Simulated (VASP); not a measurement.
The system is BPt2.

```
B Pt
1.0
     2.92831    0.00000    0.00000
    -1.46416    2.53599    0.00000
     0.00000    0.00000   10.35722
B Pt
2 4
Cartesian
  1.4642 0.8453 7.7679
  0.0000 1.6907 2.5893
  1.4642 0.8453 3.9750
  0.0000 1.6907 6.3822
  0.0000 1.6907 9.1536
  1.4642 0.8453 1.2036
```

The cell comes from a database or a generator and needn't be the stable form of this composition.

```yaml
Program: VASP 6.6.1
Task: relaxation of cell and atoms
Functional: PBE
Potentials_or_basis: VASP PAW PBE potentials, release 64 (B, Pt)
Cutoff: 600 eV
k_mesh: 6 × 6 × 2
Occupations: gaussian, width 0.1 eV
Spin: no spin polarisation
```

At the start: pressure 4.0 GPa; volume 12.82 Å³/atom.

Q: Where does the relaxation end?

A: Over 4 steps the energy falls by 3.2 meV/atom and the volume is 13.04 Å³/atom (+1.7 %); space group P6_3/mmc (No. 194, to 0.05 Å).

The path:
| step | energy change (eV) | largest force (eV/Å) | pressure (GPa) | volume (Å³) |
| --- | --- | --- | --- | --- |
| 1 | 0.0000 | 0.1473 | 4.04 | 76.91 |
| 2 | 0.0438 | 0.4265 | -7.34 | 80.57 |
| 3 | -0.0164 | 0.0617 | -0.14 | 78.14 |
| 4 | -0.0193 | 0.0086 | -0.06 | 78.23 |

Final structure:
```yaml
crystal:
  lattice:
    - [2.95403, 0.00000, 0.00000]
    - [-1.47702, 2.55827, 0.00000]
    - [0.00000, 0.00000, 10.35226]
  atoms:
    - { symbol: B, position: [0.66667, 0.33333, 0.75000] }
    - { symbol: B, position: [0.33333, 0.66667, 0.25000] }
    - { symbol: Pt, position: [0.66667, 0.33333, 0.38382] }
    - { symbol: Pt, position: [0.33333, 0.66667, 0.61618] }
    - { symbol: Pt, position: [0.33333, 0.66667, 0.88382] }
    - { symbol: Pt, position: [0.66667, 0.33333, 0.11618] }
```

Caveat: the k mesh is coarse (spacing up to 0.41 Å⁻¹), so the values aren't converged.

Timing: the PBE cell relaxation behind this (6 atoms in its input) needed 86 s of wall time on one MPI rank of Intel Xeon Platinum 8488C (Sapphire Rapids). The command was `mpirun -np 1 vasp_std > vasp.out`. The host was shared, so the time is rough.
